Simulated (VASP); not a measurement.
Runs of VASP 6.6.1 on GeS2. Symmetry: P4_2/nmc, No. 137, tetragonal system. Conventional cell: a = 3.487 Å, b = 3.487 Å, c = 11.380 Å, α = 90.00°, β = 90.00°, γ = 90.00°. Ge (site symmetry -4m2) is surrounded by 4 S at 2.24 Å. S (site symmetry 2mm) has 2 Ge at 2.24 Å as nearest neighbours. Measurements of this composition are mostly on another form, of space group No. 14.

```csv
task,level,potentials or basis,cell,cutoff (eV),smearing,other keys,gap on the mesh (eV),pressure (GPa),largest force (eV/Å)
single point,PBE,"VASP PAW PBE potentials, release 64 (Ge_d, S)",as given,520,gaussian 0.05 eV,-,1.17,2.3,0.27
single point,LMBJ,"VASP PAW PBE potentials, release 64 (Ge_d_GW, S_GW)",as given,550,tetrahedron,-,(a),-,-
electric field gradients,PBE+MBD-FI,"VASP PAW PBE potentials, release 64 (Ge_d, S)",as given,520,tetrahedron,LASPH = no,(b),1.0,0.27
band structure,vdW-DF-cx,"VASP PAW PBE potentials, release 64 (Ge_d, S)",volume scaled by 1.08,520,gaussian 0.01 eV,-,0.81,-,-
```

Alike in all rows: no spin polarisation; k mesh 8 × 8 × 3.

**Question.** Estimate the missing entries.

**Answer.** (a) 2.18; (b) 1.15.

Caveats: an odd mesh through Γ misses points on the zone boundary, where band edges often lie (some runs); the PAW data sets were made with another functional, which shifts forces and pressure a little (some runs); this functional lacks dispersion, which binds the layers, so the pressure and a relaxed spacing across them are unreliable (some runs).

A k mesh can miss the band edges, and the runs leave out spin-orbit coupling on Ge.

Run times: 4 timed runs behind this (inputs of 6 atoms) took 2.6 to 12 min of wall time each, on one MPI rank of Intel Xeon Platinum 8259CL (Skylake/Cascade Lake). Among them: PBE single point, 2.6 min; vdW-DF-cx band structure, 11 min; LMBJ single point, 12 min. Launch command: `mpirun -np 1 vasp_std > vasp.out`. Each time covers all that its run computed. The hosts were shared with other jobs.
